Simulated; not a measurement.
The following input was run with an electronic-structure code.

```yaml
crystal:
  lattice:
    - [3.61051776, 0.0, 0.0]
    - [0.0, 2.24279581, 2.99123466]
    - [0.0, -2.24279581, 2.99123466]
  atoms:
    - { symbol: "Y", position: [0.0, 0.00313647, 0.00313647] }
    - { symbol: Ni, position: [0.5, 0.61343209, 0.61343209] }
    - { symbol: C, position: [0.5, 0.45584038, 0.15059106] }
    - { symbol: C, position: [0.5, 0.15059106, 0.45584038] }
basis:
  ecutwfc: 500
kpoints:
  mp_grid: { grid: [12, 12, 12] }
hamiltonian:
  xc: r2scan
scf:
  occupations: { method: gaussian, width: 0.1 }
output:
  forces: true
  stress: true
  eigenvalues: true
  populations: true
```

Run as
```bash
dft run input.yaml --threads 1 --pin off --max-ram 2560MiB --backend cpu --events-out ev --progress --plain --runs-dir out
```

These are results of DFT r2SCAN, scalar-relativistic, plane waves, PAW, not measurements.

Abridged output (final results; tables in files aren't shown):

```
SCF 1 converged in 10 iterations: F = -10210.123250 eV  dr2 = 2.89e-8
SCF converged after 10 iterations
Free energy (F): -10210.123250 eV
Harris-Foulkes:  -10210.123250 eV  (|F-HF|=1.48e-8)
Internal energy: -10210.117445 eV  (E = F + TS)
E sigma→0 (E₀):  -10210.120348 eV
Entropy (-TS):   -0.005804 eV (-1.451 meV/atom)
Fermi energy:    14.064668 eV
--- Per-component energies (eV) ---
  E_band       = -440.773496
  E_kinetic    = 767.472955
  E_local      = -5251.879409  (includes V_loc(G=0)·N_el)
  E_nonlocal   = 739.978046
  E_hartree    = 2183.821035
  E_xc         = -343.995522
  E_vxc        = -473.367535  (∫ρ·V_xc dr)
  E_paw        = -4684.635781  (= ΣΔE_a)
  E_vpaw       = -618.603599  (= ΣTr[D̂ρ^β])
  E_aug_tail   = 0.000243  (compensation charges beyond the density's cutoff)
  E_vtau       = 27.990162  (kinetic-family band-sum trace: ∫τ·v_τ [+ j·A + Jᵃ·Aᵃ] dr)
  E_ewald      = -3620.375441
  E_core_change = -0.503570  (= ΣΔE_core)
  E_smearing   = -0.005804  (= −TS)
--- Forces (eV/Å), atoms counted from 1 ---
  atom   1  Y      0.00000000     0.00000000     0.01372066
  atom   2  Ni     0.00000000     0.00000000    -0.06618655
  atom   3  C      0.00000000    -0.12362458     0.02621057
  atom   4  C      0.00000000     0.12362458     0.02621057
--- Stress (GPa, compression-positive) ---
        0.030323       0.000000       0.000000
        0.000000      -0.477920       0.000000
        0.000000       0.000000      -0.272016
  P = ⅓ Tr σ = -0.2399 GPa (-2.399 kbar)
--- Band table (eV; the first three rows and the last of 301) ---
  k-point 0: bands = ["-93.6602", "-52.7604", "-52.7074", "-52.2807", "-30.1761", "-9.5316", "-9.4662", "-9.4287", "-2.8981", "5.0262", "6.8884", "8.4196", "9.6962", "10.3956", "11.2194", "11.5102", "11.8941", "12.7013", "14.5279", "14.6471", "16.0077", "17.8299", "17.9338"]
  k-point 1: bands = ["-93.6602", "-52.7604", "-52.7074", "-52.2807", "-30.1750", "-9.5293", "-9.4805", "-9.4373", "-2.8554", "4.9306", "6.9374", "8.5044", "9.6274", "10.4341", "11.2380", "11.5139", "11.7077", "12.6230", "14.5028", "14.8880", "15.9902", "17.7988", "17.8097"]
  k-point 2: bands = ["-93.6602", "-52.7604", "-52.7075", "-52.2807", "-30.1719", "-9.5361", "-9.5228", "-9.4430", "-2.7375", "4.6893", "7.0728", "8.7069", "9.4489", "10.5371", "11.2617", "11.2849", "11.5277", "12.4819", "14.4811", "15.3693", "15.9216", "17.7491", "17.8323"]
  k-point 300: bands = ["-93.6602", "-52.7608", "-52.7082", "-52.2816", "-30.1219", "-9.8298", "-9.6612", "-9.5622", "-2.1599", "5.0823", "6.2551", "8.0251", "8.4786", "10.2299", "10.7148", "11.6141", "12.1813", "12.3301", "13.3014", "16.0142", "18.6129", "19.1968", "19.5759"]
--- Löwdin populations: 4 sites ---
  site symbol q [e]
     0      Y     10.3632
     1     Ni     17.2951
     2      C      4.5653
     3      C      4.5653
  spilling = 0.005701 (of n_electrons = 37.000000)
```

The run converged.

Time: 3.7 min on 1 thread of AMD EPYC (Zen 3), on a shared host, peak memory 0.78 GiB.